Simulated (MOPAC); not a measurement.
# PM7 on GaN: a test of settings, part 2 of 2

Aim: start from a run with usual settings and see what each changed setting does to the results.

MOPAC 23.2.5. Earlier steps stand in the parts before.

### Step 6. Change: CUTOFP = 10

The COD entry's cell or inner coordinates are ideal or old and differ from later refinements, so a difference from it is no clean test against experiment.

File run.mop:

```
PM7 1SCF CUTOFP=10 GRADIENTS AUX(PRECISION=6) THREADS=1
crystal as a cluster of 3x3x2 conventional cells

Ga 0.000000 1 1.837792 1 10.362654 1
Ga 1.591575 1 0.918896 1 2.587216 1
N 0.000000 1 1.837792 1 1.948457 1
N 1.591575 1 0.918896 1 4.540270 1
Ga 0.000000 1 1.837792 1 5.179029 1
Ga 1.591575 1 0.918896 1 7.770841 1
N 0.000000 1 1.837792 1 7.132082 1
N 1.591575 1 0.918896 1 9.723895 1
Ga -1.591575 1 4.594481 1 10.362654 1
Ga 0.000000 1 3.675585 1 2.587216 1
N -1.591575 1 4.594481 1 1.948457 1
N 0.000000 1 3.675585 1 4.540270 1
Ga -1.591575 1 4.594481 1 5.179029 1
Ga 0.000000 1 3.675585 1 7.770841 1
N -1.591575 1 4.594481 1 7.132082 1
N 0.000000 1 3.675585 1 9.723895 1
Ga -3.183150 1 7.351169 1 10.362654 1
Ga -1.591575 1 6.432273 1 2.587216 1
N -3.183150 1 7.351169 1 1.948457 1
N -1.591575 1 6.432273 1 4.540270 1
Ga -3.183150 1 7.351169 1 5.179029 1
Ga -1.591575 1 6.432273 1 7.770841 1
N -3.183150 1 7.351169 1 7.132082 1
N -1.591575 1 6.432273 1 9.723895 1
Ga 3.183150 1 1.837792 1 10.362654 1
Ga 4.774724 1 0.918896 1 2.587216 1
N 3.183150 1 1.837792 1 1.948457 1
N 4.774724 1 0.918896 1 4.540270 1
Ga 3.183150 1 1.837792 1 5.179029 1
Ga 4.774724 1 0.918896 1 7.770841 1
N 3.183150 1 1.837792 1 7.132082 1
N 4.774724 1 0.918896 1 9.723895 1
Ga 1.591575 1 4.594481 1 10.362654 1
Ga 3.183150 1 3.675585 1 2.587216 1
N 1.591575 1 4.594481 1 1.948457 1
N 3.183150 1 3.675585 1 4.540270 1
Ga 1.591575 1 4.594481 1 5.179029 1
Ga 3.183150 1 3.675585 1 7.770841 1
N 1.591575 1 4.594481 1 7.132082 1
N 3.183150 1 3.675585 1 9.723895 1
Ga 0.000000 1 7.351169 1 10.362654 1
Ga 1.591575 1 6.432273 1 2.587216 1
N 0.000000 1 7.351169 1 1.948457 1
N 1.591575 1 6.432273 1 4.540270 1
Ga 0.000000 1 7.351169 1 5.179029 1
Ga 1.591575 1 6.432273 1 7.770841 1
N 0.000000 1 7.351169 1 7.132082 1
N 1.591575 1 6.432273 1 9.723895 1
Ga 6.366299 1 1.837792 1 10.362654 1
Ga 7.957874 1 0.918896 1 2.587216 1
N 6.366299 1 1.837792 1 1.948457 1
N 7.957874 1 0.918896 1 4.540270 1
Ga 6.366299 1 1.837792 1 5.179029 1
Ga 7.957874 1 0.918896 1 7.770841 1
N 6.366299 1 1.837792 1 7.132082 1
N 7.957874 1 0.918896 1 9.723895 1
Ga 4.774724 1 4.594481 1 10.362654 1
Ga 6.366299 1 3.675585 1 2.587216 1
N 4.774724 1 4.594481 1 1.948457 1
N 6.366299 1 3.675585 1 4.540270 1
Ga 4.774724 1 4.594481 1 5.179029 1
Ga 6.366299 1 3.675585 1 7.770841 1
N 4.774724 1 4.594481 1 7.132082 1
N 6.366299 1 3.675585 1 9.723895 1
Ga 3.183150 1 7.351169 1 10.362654 1
Ga 4.774724 1 6.432273 1 2.587216 1
N 3.183150 1 7.351169 1 1.948457 1
N 4.774724 1 6.432273 1 4.540270 1
Ga 3.183150 1 7.351169 1 5.179029 1
Ga 4.774724 1 6.432273 1 7.770841 1
N 3.183150 1 7.351169 1 7.132082 1
N 4.774724 1 6.432273 1 9.723895 1
Tv 9.549449 1 -0.000000 1 0.000000 1
Tv -4.774724 1 8.270065 1 0.000000 1
Tv 0.000000 1 0.000000 1 10.367251 1
```

Command:

```sh
$ mopac run.mop
```

Standard output:

```text
be used
 *  1SCF       - DO 1 SCF AND THEN STOP
 *  THREADS=1  - MULTI-THREADING NOT USED
 *  T=         - A TIME OF 172800.0 SECONDS REQUESTED
 *  DUMP=N     - RESTART FILE WRITTEN EVERY 7200.0 SECONDS REQUESTED
 *  CUTOFP=    - CUTOFF FOR POLYMER ELECTROSTATICS = 10.00A
 *  AUX        - OUTPUT AUXILIARY INFORMATION
 *  GRADIENTS  - ALL GRADIENTS TO BE PRINTED
 *******************************************************************************
PM7 1SCF CUTOFP=10 GRADIENTS AUX(PRECISION=6) THREADS=1
 crystal as a cluster of 3x3x2 conventional cells

   ATOM   CHEMICAL          X               Y               Z
  NUMBER   SYMBOL      (ANGSTROMS)     (ANGSTROMS)     (ANGSTROMS)

     1      Ga          0.00000000  *   1.83779200  *  10.36265400  *
     2      Ga          1.59157500  *   0.91889600  *   2.58721600  *
     3       N          0.00000000  *   1.83779200  *   1.94845700  *
[... 71 lines of this table left out ...]
    75      Tv          0.00000000  *   0.00000000  *  10.36725100  *

                   THE SYSTEM IS A SOLID

                UNIT CELL TRANSLATION VECTORS

              X                Y              Z
    T1 =     9.5494490     -0.0000000      0.0000000
    T2 =    -4.7747240      8.2700650      0.0000000
    T3 =     0.0000000      0.0000000     10.3672510

          CARTESIAN COORDINATES

    NO.       ATOM           X           Y           Z

     1        Ga          0.0000      1.8378     10.3627
     2        Ga          1.5916      0.9189      2.5872
     3         N          0.0000      1.8378      1.9485
[... 68 lines of this table left out ...]
    72         N          4.7747      6.4323      9.7239

 General Reference for PM7:
 "Optimization of Parameters for Semiempirical Methods VI: More Modifications to the
 NDDO Approximations and Re-optimization of Parameters", J. J. P. Stewart, J. Mol. Mod., 1:32, 19 (2013)

           Empirical Formula: N36 Ga36  =    72 atoms

      RHF CALCULATION, NO. OF DOUBLY OCCUPIED LEVELS = 144

                   THE SYSTEM IS A SOLID

                UNIT CELL TRANSLATION VECTORS

              X                Y              Z
    T1 =     9.5494490     -0.0000000      0.0000000
    T2 =    -4.7747240      8.2700650      0.0000000
    T3 =     0.0000000      0.0000000     10.3672510

 -------------------------------------------------------------------------------
 PM7 1SCF CUTOFP=10 GRADIENTS AUX(PRECISION=6) THREADS=1
 crystal as a cluster of 3x3x2 conventional cells

     1SCF WAS SPECIFIED, SO BFGS WAS NOT USED
     SCF FIELD WAS ACHIEVED

                              PM7 CALCULATION
                                                       MOPAC v23.2.5 Linux

          FINAL HEAT OF FORMATION =      -1130.93159 KCAL/MOL =   -4731.81777 KJ/MOL
          H.o.F. per unit cell    =        -31.41477 KCAL, for 36 unit cells, unit cell = N1 Ga1

[... 4 lines left out ...]
          MOLECULAR WEIGHT        =       3014.7012         POINT GROUP:  Cs
[... 35 lines left out ...]
       FINAL  POINT  AND  DERIVATIVES
[... 228 lines left out ...]
   ATOM   CHEMICAL          X               Y               Z
  NUMBER   SYMBOL      (ANGSTROMS)     (ANGSTROMS)     (ANGSTROMS)

     1      Ga          0.00000000  *   1.83779200  *  10.36265400  *
     2      Ga          1.59157500  *   0.91889600  *   2.58721600  *
     3       N          0.00000000  *   1.83779200  *   1.94845700  *
[... 71 lines of this table left out ...]
    75      Tv          0.00000000  *   0.00000000  *  10.36725100  *

                             CARTESIAN COORDINATES

   1   Ga        0.000000000     1.837792000    10.362654000
   2   Ga        1.591575000     0.918896000     2.587216000
   3    N        0.000000000     1.837792000     1.948457000
[... 68 lines of this table left out ...]
  72    N        4.774724000     6.432273000     9.723895000

           Empirical Formula: N36 Ga36  =    72 atoms

                  EIGENVALUES
 -44.99671 -39.15603 -39.15602 -36.65532 -36.65385 -36.65244 -36.65168 -36.64934
 -36.64857 -33.24452 -33.24419 -33.24334 -33.24286 -33.24221 -33.24164 -33.24107
 -33.24005 -33.23924 -33.23913 -33.23897 -33.23809 -31.42395 -30.35068 -30.35061
[... 32 lines of this table left out ...]
   5.65206   5.65509   5.65719   5.70495   5.70505   5.70737   5.70747   5.78354

              NET ATOMIC CHARGES AND DIPOLE CONTRIBUTIONS

  ATOM NO.   TYPE          CHARGE      No. of ELECS.   s-Pop       p-Pop
    1         Ga           0.663410        2.3366     0.98316     1.35343
    2         Ga           0.663313        2.3367     0.98308     1.35360
    3          N          -0.663580        5.6636     1.68825     3.97533
[... 68 lines of this table left out ...]
   72          N          -0.662866        5.6629     1.68818     3.97469

          ATOMIC ORBITAL ELECTRON POPULATIONS

     Atom    s        px        py        pz
    1 Ga   0.98316   0.45860   0.45853   0.43630
    2 Ga   0.98308   0.45856   0.45863   0.43642
    3  N   1.68825   1.34253   1.34263   1.29018
[... 68 lines of this table left out ...]
   72  N   1.68818   1.34172   1.34167   1.29131

 **********************
 *                    *
 * JOB ENDED NORMALLY *
 *                    *
 **********************

 TOTAL JOB TIME:            19.34 SECONDS

 == MOPAC DONE ==
```

Wall time 20 s (1 thread of Arm Neoverse V2, shared host); peak memory 0.019 GiB.

Against the reference run the gap moves by 0.00 eV and the energy by +33.1 meV/atom.

### Step 7. Change: ITRY = 3

Changes to run.mop since step 6:

```diff
@@ -1,2 +1,2 @@
-PM7 1SCF CUTOFP=10 GRADIENTS AUX(PRECISION=6) THREADS=1
+PM7 1SCF ITRY=3 GRADIENTS AUX(PRECISION=6) THREADS=1
 crystal as a cluster of 3x3x2 conventional cells
```

Command:

```sh
$ mopac run.mop
```

Standard output:

```text
[... start of the log left out ...]
    62      Ga          6.36629900  *   3.67558500  *   7.77084100  *
    63       N          4.77472400  *   4.59448100  *   7.13208200  *
    64       N          6.36629900  *   3.67558500  *   9.72389500  *
    65      Ga          3.18315000  *   7.35116900  *  10.36265400  *
    66      Ga          4.77472400  *   6.43227300  *   2.58721600  *
    67       N          3.18315000  *   7.35116900  *   1.94845700  *
    68       N          4.77472400  *   6.43227300  *   4.54027000  *
    69      Ga          3.18315000  *   7.35116900  *   5.17902900  *
    70      Ga          4.77472400  *   6.43227300  *   7.77084100  *
    71       N          3.18315000  *   7.35116900  *   7.13208200  *
    72       N          4.77472400  *   6.43227300  *   9.72389500  *
    73      Tv          9.54944900  *  -0.00000000  *   0.00000000  *
    74      Tv         -4.77472400  *   8.27006500  *   0.00000000  *
    75      Tv          0.00000000  *   0.00000000  *  10.36725100  *

          THE SCF CALCULATION FAILED.

          UNABLE TO ACHIEVE SELF-CONSISTENCE

 ******************************************************************************
 *                                                                            *
 *     Error and normal termination messages reported in this calculation     *
 *                                                                            *
 * THE SCF CALCULATION FAILED.                                                *
 * UNABLE TO ACHIEVE SELF-CONSISTENCE                                         *
 * JOB ENDED NORMALLY                                                         *
 *                                                                            *
 ******************************************************************************

 TOTAL JOB TIME:             0.67 SECONDS

 == MOPAC DONE ==
```

Run time: 0.71 s. Hardware: 1 thread of Arm Neoverse V2, shared host; peak memory 0.022 GiB.

The run did not converge: «UNABLE TO ACHIEVE SELF-CONSISTENCE».

### Step 8. Change: cluster = 1x1x1

File run.mop:

```
PM7 1SCF GRADIENTS AUX(PRECISION=6) THREADS=1
crystal as a cluster of 1x1x1 conventional cells

Ga 0.000000 1 1.837792 1 5.179029 1
Ga 1.591575 1 0.918896 1 2.587216 1
N 0.000000 1 1.837792 1 1.948457 1
N 1.591575 1 0.918896 1 4.540270 1
Tv 3.183150 1 -0.000000 1 0.000000 1
Tv -1.591575 1 2.756688 1 0.000000 1
Tv 0.000000 1 0.000000 1 5.183626 1
```

Command:

```sh
$ mopac run.mop
```

Standard output:

```text
[... start of the log left out ...]
     2        Ga          1.5916      0.9189      2.5872
     3         N          0.0000      1.8378      1.9485
     4         N          1.5916      0.9189      4.5403

 General Reference for PM7:
 "Optimization of Parameters for Semiempirical Methods VI: More Modifications to the
 NDDO Approximations and Re-optimization of Parameters", J. J. P. Stewart, J. Mol. Mod., 1:32, 19 (2013)

           Empirical Formula: N2 Ga2  =     4 atoms

          Translation vector length 1:    3.183 Angstroms
          Translation vector length 2:    3.183 Angstroms
          Translation vector length 3:    5.184 Angstroms

          Distance between faces 2 and 3 is unreasonably small: 2.757 Angstroms, min: 4.000
          Distance between faces 1 and 3 is unreasonably small: 2.757 Angstroms, min: 4.000

          One or more translation vectors are unreasonably small
          To over-ride this safety check, add keyword 'GEO-OK'

 ******************************************************************************
 *                                                                            *
 *     Error and normal termination messages reported in this calculation     *
 *                                                                            *
 * One or more translation vectors are unreasonably small                     *
 * JOB ENDED NORMALLY                                                         *
 *                                                                            *
 ******************************************************************************

 TOTAL JOB TIME:             0.00 SECONDS

 == MOPAC DONE ==
```

Wall time 0.04 s (1 thread of Arm Neoverse V2, shared host); peak memory 0.012 GiB.

The program refused the job.

### Step 9. Results

The summary covers parts 1 to 2.

| change | ends | gap (eV) | energy (meV/atom) | pressure (GPa) | time |
| --- | --- | --- | --- | --- | --- |
| none | converged | 3.32 | 0 | – | 21 s |
| method = PM6-ORG | refused | – | – | – | 0.04 s |
| method = MNDOD | refused | – | – | – | 0.04 s |
| method = MNDO | converged | +0.09 | – | – | 26 s |
| CUTOFP = 10 | converged | 0.00 | +33.1 | – | 20 s |
| ITRY = 3 | not converged | – | – | – | 0.71 s |
| cluster = 1x1x1 | refused | – | – | – | 0.04 s |

The first row holds values, the others changes from it. Keys are the program's: temperature in eV (tblite) or K (CP2K), cutoffs in Ry, CUTOFP in Å. CUTOFP = 10 moves the energy by +33.1 meV/atom. 4 of the 6 changes gave no result. The changed runs test settings; they are no properties of the crystal.
